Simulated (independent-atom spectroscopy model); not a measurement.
# X-ray fluorescence of VPbClO₃

Material: VPbClO₃, density 5.477 g/cm³ (from a DFT-relaxed cell). Simulated primary fluorescence of a thick homogeneous sample (Sherman equation, xraylib cascade cross sections); no secondary enhancement or detector response. Only a fixed set of main lines is modelled (Kα, Kβ; from Sc Lℓ, Lη, Lα, Lβ1-4,6,15, Lγ1-3; from Gd Mα and Mβ, which are rough), and Siegbahn partners within 80 eV are merged at their weighted mean. Lines under 1 keV or 0.3 % are left out.

Conditions: 15 keV photons, incidence 30°, take-off 60° from the surface.

| energy (keV) | assignment | relative intensity | depth (μm) |
| --- | --- | --- | --- |
| 2.347 | Pb Mα1,2 | 3.6 | 1.8 |
| 2.444 | Pb Mβ | 1.4 | 1.9 |
| 4.950 | V Kα1,2 | 4.1 | 2.4 |
| 5.427 | V Kβ1,3 | 0.65 | 2.9 |
| 9.184 | Pb Lℓ | 5.0 | 6.1 |
| 10.450 | Pb Lα2 | 11.2 | 7.1 |
| 10.551 | Pb Lα1 | 100.0 | 7.1 |
| 12.142 | Pb Lβ6 | 1.7 | 8.1 |
| 12.620 | Pb Lβ2,15 | 25.2 | 8.4 |

The depth is the 1/e sampling depth of each line in this geometry.

Question: How do the shares of the listed intensity compare with the atomic fractions?

Answer: Pb: 96.9 % of the intensity, 16.7 % of the atoms; V: 3.1 % of the intensity, 16.7 % of the atoms. Excitation, fluorescence yield and absorption in the matrix differ from line to line. No peak is listed for Cl, O (not excited, outside the range or under the cut).
